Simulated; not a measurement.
# Ni3Sn: enthalpy under pressure, worked through

Theory: DFT PBEsol, scalar-relativistic, plane waves, PAW. Run with 420 eV cutoff, 12×12×12 k-mesh, Gaussian smearing of 0.10 eV, no spin polarisation.

The relaxed crystal:

```
CELL_PARAMETERS angstrom
0.00000 2.92329 2.92329
2.92329 0.00000 2.92329
2.92329 2.92329 0.00000
ATOMIC_POSITIONS crystal
Ni 0.50000 0.50000 0.50000
Ni 0.25000 0.25000 0.25000
Ni 0.75000 0.75000 0.75000
Sn 0.00000 0.00000 0.00000
```

Cell and atoms were relaxed at each target pressure within the start's symmetry (Fm-3m), at zero temperature; other phases can be more stable under pressure. H = E + PV with P the target; E is the free energy at the smearing used, whose derivative the pressure is, per atom and counted from zero pressure. Spin polarisation was left out, and a magnetic state may lie lower. The mesh named is that at zero pressure; some other pressures ran on another.

| P (GPa) | V (Å³/atom) | E − E0 (meV) | H − H0 (meV) |
| --- | --- | --- | --- |
| 0 | 12.491 | 0.0 | 0.0 |
| 3 | 12.300 | 1.8 | 232.1 |
| 8 | 12.014 | 11.5 | 611.4 |
| 15 | 11.669 | 36.1 | 1128.6 |
| 30 | 11.081 | 117.6 | 2192.4 |
| 60 | 10.241 | 349.1 | 4184.1 |

Q: Thermodynamics gives dH/dP = V along a relaxed path. Integrate V over P by the trapezoid rule and compare with the computed enthalpies.

A: With 1 eV/Å³ = 160.22 GPa, each step adds the mean volume times ΔP / 160.22:
| P (GPa) | ∫V dP (meV) | H − H0 (meV) | difference (meV) |
| --- | --- | --- | --- |
| 3 | 232.1 | 232.1 | 0.0 |
| 8 | 611.5 | 611.4 | 0.1 |
| 15 | 1128.8 | 1128.6 | 0.2 |
| 30 | 2193.8 | 2192.4 | 1.4 |
| 60 | 4189.9 | 4184.1 | 5.8 |

V(P) curves upward, so the trapezoid rule runs high; integrating a smooth curve through the same points puts that excess at about 6.6 meV at 60 GPa, against the 5.8 meV found.

Q: At 60 GPa, how much of the enthalpy change is stored energy and how much is the PV term?

A: E rises by 349 meV/atom and PV is 60 × 10.241 / 160.22 = 3835 meV/atom, so PV makes 92 % of ΔH. So between rival structures at high pressure a small difference in volume can outweigh the difference in energy: 1 % of this volume is worth 38.4 meV/atom at this pressure.

Q: What bulk modulus do the lowest pressures give?

A: From the pressures that the runs reached, -2.99 GPa (12.699 Å³) and 3.00 GPa (12.300 Å³), B = −ΔP/Δln V = 5.99 / 0.0320 = 187 GPa, a mean over that range.

Cost: 7 of the runs behind this (inputs of 4 atoms) needed 24 to 70 s of wall time each (median 31 s), on one thread of Arm Neoverse N1 or Arm Neoverse V1. Of these: PBEsol cell relaxation, 70 s. Launch command: `dft run input.yaml --threads 1 --pin off --max-ram 2560MiB --backend cpu --events-out ev --progress --plain --runs-dir out`. The hosts were shared, and the program was a development build.
